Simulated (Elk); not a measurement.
# Run on KTiS₂ (R-3m) — spin–orbit coupling with moments along z; Kerr spectrum broadened by 0.4 eV

The calculation used DFT, PBE, all-electron APW+lo, Dirac cores, scalar-relativistic bands with second-variational spin-orbit coupling in Elk.

Command: `OMP_NUM_THREADS=2 elk`

```
tasks
  0
  15

xctype
  20

rgkmax
  7.5

gmaxvr
  14.0

lmaxapw
  9

lmaxo
  7

lmaxi
  2

nrmtscf
  1.5

nempty
  14

epspot
  1e-06

epsengy
  1e-05

maxscl
  160

lradstp
  4

swidth
  0.0018375

reducebf
  0.5

spinpol
  .true.

cmagz
  .true.

spinorb
  .true.

sppath
  './'

avec
  3.46061378410 1.99798629980 13.78908614460
  -3.46061378410 1.99798629980 13.78908614460
  0.00000000000 -3.99597259962 13.78908614460

atoms
  3
  'K.in'
  1
  0.500000000000 0.500000000000 0.500000000000   0.00000 0.00000 0.00000
  'Ti.in'
  1
  0.000000000000 0.000000000000 0.000000000000   0.00000 0.00000 -0.50000
  'S.in'
  2
  0.729474000000 0.729474000000 0.729474000000   0.00000 0.00000 0.00000
  0.270526000000 0.270526000000 0.270526000000   0.00000 0.00000 0.00000

ngridk
  8 8 8

wplot
  90 100 1
  0 0.33
```

Muffin-tin radii in the species files: S 2.09, Ti 2.29, K 2.29 bohr, with local orbitals added for K d, S d. Elk works in atomic units; in this build a moment starts against its seed field. Here the moments turned over during the run, and the summary below turns them back.

Run 2 in the same folder changes elk.in so:

```diff
 tasks
-  0
+  1
   15
+  120
 
 epspot
-  1e-06
+  0.0001
 
 epsengy
-  1e-05
+  0.001
 
 maxscl
-  160
+  25
 
 ngridk
-  8 8 8
+  12 12 12
```

Run 3 in the same folder changes elk.in so:

```diff
 tasks
-  1
-  15
-  120
+  122
 
 swidth
-  0.0018375
+  0.0147
 
 spinorb
+  .true.
+
+intraband
   .true.
```

LSJ.OUT:

```
Expectation values are computed only over the muffin-tin

Species : 1 (K)
 atom : 1
  L :   0.3698452030E-17 -0.1722750502E-17 -0.1256503759E-04
  S :   0.5968533939E-19  0.4547089495E-15 -0.9404818350E-03
  J :   0.3758137369E-17  0.4529861990E-15 -0.9530468726E-03

Species : 2 (Ti)
 atom : 1
  L :   0.3276346925E-16  0.5579568352E-16  0.9717773160E-02
  S :   0.2372453557E-16  0.1778218671E-12 -0.3677913630    
  J :   0.5648800482E-16  0.1778776628E-12 -0.3580735898    

Species : 3 (S)
 atom : 1
  L :  -0.1889625282E-16  0.5387431332E-16  0.1356294205E-03
  S :  -0.4957147848E-18 -0.3770862131E-14  0.7799313746E-02
  J :  -0.1939196760E-16 -0.3716987818E-14  0.7934943167E-02
 atom : 2
  L :  -0.1889625282E-16  0.5387431332E-16  0.1356294205E-03
  S :  -0.4957147848E-18 -0.3770862131E-14  0.7799313746E-02
  J :  -0.1939196760E-16 -0.3716987818E-14  0.7934943167E-02
```

PLASMA_11.OUT:

```
  0.7065708594E-01 : plasma frequency
```

INFO.OUT of the last self-consistent run, last loops:

```


┌─────────────────┐
│ Loop number : 6 │
└─────────────────┘

Energies :
 Fermi                       :     0.22682724463297
 sum of occupied eigenvalues :     -1292.1569708754
 electron kinetic            :      2270.1793874666
 core electron kinetic       :      2139.7109078684
 Coulomb                     :     -4397.7121584035
 Coulomb potential           :     -3397.9848911146
 nuclear-nuclear             :     -347.76765166309
 electron-nuclear            :     -4709.7056220511
 Hartree                     :      659.76111531074
 Madelung                    :     -2698.7197128462
 xc potential                :     -164.33622411306
 xc effective B-field        :    -0.15178711755363E-01
 external B-field            :      0.0000000000000
 exchange                    :     -124.02801442899
 correlation                 :     -2.9794066038534
 electron entropic           :    -0.52448644445774E-03
 total energy                :     -2254.5407164561
 (external B-field energy excluded from total)

Density of states at Fermi energy :    45.96002191
 (states/Hartree/unit cell)

Estimated indirect band gap :   0.1629767507E-03
 from k-point 143 to k-point 209
Estimated direct band gap   :   0.9602417711E-02
 at k-point 284

Charges :
 core                        :    40.00000000
 valence                     :    33.00000000
 interstitial                :    7.024514461
 muffin-tins (core leakage)
  species : 1 (K)
   atom 1                    :    17.48238765     ( -0.4240397686E-06)
  species : 2 (Ti)
   atom 1                    :    20.00758871     ( -0.7470166690E-06)
  species : 3 (S)
   atom 1                    :    14.24275459     (  0.1456745753E-03)
   atom 2                    :    14.24275459     (  0.1456745753E-03)
 total in muffin-tins        :    65.97548554
 total calculated charge     :    72.99908724
 total charge                :    73.00000000
 error                       :   0.9127614678E-03

Moments :
 interstitial                :  -0.2295661645
 muffin-tins
  species : 1 (K)
   atom 1                    :  -0.1876847948E-02
  species : 2 (Ti)
   atom 1                    :  -0.7323887459
  species : 3 (S)
   atom 1                    :   0.1522876233E-01
   atom 2                    :   0.1522876233E-01
 total in muffin-tins        :  -0.7038080692
 total moment                :  -0.9333742337

RMS change in Kohn-Sham potential (target) :   0.7939387791E-04 (  0.1000000000E-03)
Absolute change in total energy (target)   :   0.7494448710E-05 (  0.1000000000E-02)

Convergence targets achieved

┌─────────────────┐
│ Loop number : 7 │
└─────────────────┘

Energies :
 Fermi                       :     0.22681342877864
 sum of occupied eigenvalues :     -1292.1539216187
 electron kinetic            :      2270.1814869820
 core electron kinetic       :      2139.7126968737
 Coulomb                     :     -4397.7113077823
 Coulomb potential           :     -3397.9856202060
 nuclear-nuclear             :     -347.76765166309
 electron-nuclear            :     -4709.7031983832
 Hartree                     :      659.75954226396
 Madelung                    :     -2698.7184976793
 xc potential                :     -164.33444832830
 xc effective B-field        :    -0.15314384032313E-01
 external B-field            :      0.0000000000000
 exchange                    :     -124.02805437793
 correlation                 :     -2.9793907495080
 electron entropic           :    -0.51847491642727E-03
 total energy                :     -2254.5377844027
 (external B-field energy excluded from total)

Density of states at Fermi energy :    45.39957735
 (states/Hartree/unit cell)

Estimated indirect band gap :   0.1629894292E-03
 from k-point 143 to k-point 209
Estimated direct band gap   :   0.9620606264E-02
 at k-point 284

Charges :
 core                        :    40.00000000
 valence                     :    33.00000000
 interstitial                :    7.024511218
 muffin-tins (core leakage)
  species : 1 (K)
   atom 1                    :    17.48241161     ( -0.4240382285E-06)
  species : 2 (Ti)
   atom 1                    :    20.00749545     ( -0.7470166477E-06)
  species : 3 (S)
   atom 1                    :    14.24279086     (  0.1456776736E-03)
   atom 2                    :    14.24279086     (  0.1456776736E-03)
 total in muffin-tins        :    65.97548878
 total calculated charge     :    72.99908724
 total charge                :    73.00000000
 error                       :   0.9127609535E-03

Moments :
 interstitial                :  -0.2305907668
 muffin-tins
  species : 1 (K)
   atom 1                    :  -0.1877408485E-02
  species : 2 (Ti)
   atom 1                    :  -0.7356129626
  species : 3 (S)
   atom 1                    :   0.1558387421E-01
   atom 2                    :   0.1558387421E-01
 total in muffin-tins        :  -0.7063226227
 total moment                :  -0.9369133895

┌──────────────────────────────┐
│ Self-consistent loop stopped │
└──────────────────────────────┘

Warning : core states of species 3 leak from the muffin-tin :   0.1456776736E-03

Wrote STATE.OUT
```

Site moments (μB): K1 0.00, Ti2 0.74, S3 -0.02, S4 -0.02. Cell moment 0.94 μB.

Elk makes no search for lower states. An unnamed-code run of the same cell ends with similar spin moments, but no second code checked the orbital moments or the optical spectrum, which moves with the basis, the empty states and the mesh. The magnetic state is the one that this cell and start allow. It needn't be the compound's measured order, which may need a larger cell or be absent.

It took 21 min on 2 threads of Arm Neoverse V1 (shared host), peak memory 0.86 GiB.
